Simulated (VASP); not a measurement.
Wanted: the native input for a VASP 6.6.1 run.

```
Task                   : single point
Functional             : PBE
Potentials or basis    : VASP PAW PBE potentials, release 64 (Nb_sv, H)
Cutoff                 : 900 eV
k mesh                 : 15 × 15 × 15
Occupations            : methfessel-paxton, width 0.1 eV
Spin                   : no spin polarisation
Further INCAR settings : ADDGRID = False; ALGO = Normal; EDIFF = 1e-08
```

The structure of NbH2 lies in POSCAR:

```
NbH2
1.0
    0.0000000000      2.2815000000      2.2815000000
    2.2815000000      0.0000000000      2.2815000000
    2.2815000000      2.2815000000      0.0000000000
Nb H
1 2
Direct
    0.0000000000      0.0000000000      0.0000000000
    0.7500000000      0.7500000000      0.7500000000
    0.2500000000      0.2500000000      0.2500000000
```

One way to write it, as run:

INCAR

```
SYSTEM = NbH2
PREC     = Accurate       ! precision mode
ENCUT    = 900            ! plane-wave cutoff, eV
EDIFF    = 1E-8           ! SCF threshold, eV
ISMEAR   = 1              ! smearing method
SIGMA    = 0.1            ! smearing width, eV
LREAL    = .FALSE.        ! projectors in reciprocal space
LASPH    = .TRUE.         ! aspherical terms in the spheres
NELM     = 100            ! most SCF steps
ALGO     = Normal         ! electronic algorithm
ISIF     = 2              ! what is computed and relaxed
LWAVE    = .FALSE.        ! write WAVECAR
LCHARG   = .FALSE.        ! write CHGCAR
GGA      = PE             ! functional
ADDGRID  = .FALSE.
```

KPOINTS

```
Automatic mesh
0
G
  15 15 15
  0 0 0
```

Potentials or basis: VASP PAW PBE potentials, release 64 (Nb_sv, H).

Command:

```sh
$ cat potpaw_PBE.64/Nb_sv/POTCAR potpaw_PBE.64/H/POTCAR > POTCAR
$ mpirun -np 1 vasp_std > vasp.out
```

It gave:

```json
{"Pressure": "-0.7 GPa", "Band gap on the k mesh": "none (metal or under the smearing width)"}
```

Run time: 50 s on 1 thread of Intel(R) Xeon(R) Platinum 8259CL CPU @ 2.50GHz (Skylake/Cascade Lake), with other jobs on the host, peak memory 0.23 GiB.
